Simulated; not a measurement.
A run of the program is set up as follows.

input

```
crystal:
  lattice:
    - [0.0, 2.179, 2.179]
    - [2.179, 0.0, 2.179]
    - [2.179, 2.179, 0.0]
  atoms:
    - { symbol: Si, position: [0.0, 0.0, 0.0] }
    - { symbol: C, position: [0.75, 0.75, 0.75] }
hamiltonian:
  xc: pbe0
  pseudopotentials: { kind: paw }
kpoints:
  mp_grid: { grid: [8, 8, 8] }
  band_path:
    path:
      - [[0.0, 0.0, 0.0], [0.5, 0.0, 0.5], [0.5, 0.25, 0.75], [0.375, 0.375, 0.75], [0.0, 0.0, 0.0], [0.5, 0.5, 0.5], [0.625, 0.25, 0.625], [0.5, 0.25, 0.75], [0.5, 0.5, 0.5], [0.375, 0.375, 0.75]]
      - [[0.625, 0.25, 0.625], [0.5, 0.0, 0.5]]
    npoints: 4
scf:
  occupations: { method: fermi_dirac, width: 0.05 }
  n_extra_bands: 6
output:
  forces: true
  stress: true
  eigenvalues: true
  fatbands: false
```

Q: Estimate the band gap along the path.

A: 2.95 eV, indirect (least direct gap 6.45 eV).

Q: Estimate the pressure.

A: -1.6 GPa.

Q: Predict the band gap on the k mesh.

A: 2.95 eV, indirect (least direct gap 6.45 eV).

Levels at the corners of the path, in eV from the valence-band top:
| point | band 1 | band 2 | band 3 | band 4 | band 5 | band 6 | band 7 | band 8 | band 9 |
| --- | --- | --- | --- | --- | --- | --- | --- | --- | --- |
| Γ | -17.03 | 0.00 | 0.00 | 0.00 | 8.26 | 9.34 | 9.34 | 9.34 | 16.80 |
| X | -11.62 | -8.59 | -3.50 | -3.50 | 2.95 | 6.10 | 16.69 | 16.69 | 17.51 |
| W | -11.38 | -7.72 | -5.49 | -5.09 | 7.09 | 11.68 | 11.80 | 11.80 | 16.92 |
| K | -11.62 | -8.00 | -6.07 | -2.85 | 4.82 | 9.83 | 14.28 | 14.96 | 15.55 |
| Γ | -17.03 | 0.00 | 0.00 | 0.00 | 8.26 | 9.34 | 9.34 | 9.34 | 16.80 |
| L | -13.18 | -9.40 | -1.16 | -1.16 | 7.37 | 9.23 | 9.23 | 12.30 | 18.64 |
| U | -11.62 | -8.00 | -6.07 | -2.85 | 4.82 | 9.83 | 14.28 | 14.96 | 15.55 |
| W | -11.38 | -7.72 | -5.49 | -5.09 | 7.09 | 11.68 | 11.80 | 11.80 | 16.92 |
| L | -13.18 | -9.40 | -1.16 | -1.16 | 7.37 | 9.23 | 9.23 | 12.30 | 18.64 |
| K | -11.62 | -8.00 | -6.07 | -2.85 | 4.82 | 9.83 | 14.28 | 14.96 | 15.55 |
| U | -11.62 | -8.00 | -6.07 | -2.85 | 4.82 | 9.83 | 14.28 | 14.96 | 15.55 |
| X | -11.62 | -8.59 | -3.50 | -3.50 | 2.95 | 6.10 | 16.69 | 16.69 | 17.51 |

Caveat: the PAW data sets come from PBE, with cores solved anew for the run's functional, which leaves a small shift of forces and pressure; the thresholds are loose for stress.

**Measured values to compare with.**

From “Insight into the structural, elastic and electronic properties of a new orthorhombic 6O-SiC polytype”, 2020, pmc:7200658, for a bulk crystal of SiC: band gap 2.4 eV (indirect).

Against the measured gap of SiC, 2.4 eV (indirect; quoted in “Insight into the structural, elastic and electronic properties of a new orthorhombic 6O-SiC polytype”, 2020, pmc:7200658), the calculated 2.95 eV is off by +0.55 eV. The value is that of PBE0, without temperature or zero-point motion.

Run time: the PBE0 band structure behind this (2 atoms in its input) took 41 s on one NVIDIA H100 GPU, with 2 threads of AMD EPYC 7R13 (Zen 3). The host was shared, and the program was a development build.
